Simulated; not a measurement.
Crystal: IrO2.

```
CELL_PARAMETERS angstrom
4.90337 0.00000 0.00000
0.00000 4.90337 0.00000
0.00000 0.00000 4.90337
ATOMIC_POSITIONS crystal
Ir 0.00000 0.00000 0.00000
Ir 0.00000 0.50000 0.50000
Ir 0.50000 0.00000 0.50000
Ir 0.50000 0.50000 0.00000
O 0.34987 0.34987 0.34987
O 0.65013 0.84987 0.15013
O 0.15013 0.65013 0.84987
O 0.84987 0.15013 0.65013
O 0.65013 0.65013 0.65013
O 0.34987 0.15013 0.84987
O 0.84987 0.34987 0.15013
O 0.15013 0.84987 0.34987
```

Measurements of this composition are mostly on another form, of space group No. 136.

Base run:

* Program: an electronic-structure code
* Functional: PBEsol
* Potentials or basis: built-in PAW
* Cutoff: 420 eV (not typed: the program's choice for these potentials)
* k mesh: 5 × 5 × 5
* Occupations: fermi-dirac, width 0.05 eV
* Spin: no spin polarisation
* Hubbard terms: Ir d U = 6 eV

Its results: band gap on the k mesh none (metal or under the smearing width); pressure -3.5 GPa; largest force 0.190 eV/Å.

**Question.** After a change of settings the same cell gave: band gap on the k mesh none (metal or under the smearing width); pressure -4.8 GPa; largest force 0.130 eV/Å. Which change was it?
A. hubbard terms from Ir d U = 6 eV to none; hubbard projectors from ortho-atomic (the default) to none
B. hubbard terms from Ir d U = 6 eV to Ir d U = 3 eV
C. hubbard terms from Ir d U = 6 eV to Ir d U = 5 eV

**Answer.** C.

Caveats: U without spin polarisation on a metal has little footing; the PAW data sets come from PBE, with cores solved anew for the run's functional, which leaves a small shift of forces and pressure.

Runs at the PBE level aren't shown here.

Wall times with 12 atoms in the input: PBEsol single point, 1.9 s; PBEsol+U single point (6 runs), 2.9 to 3.5 s each. They ran on 4 threads of Arm Neoverse V1. Launch command: `dft run input.yaml --threads 4 --pin off --max-ram 11264MiB --backend cpu --events-out ev --progress --plain --runs-dir out`. Each time covers all that its run computed. The hosts were shared, and the program was a development build.
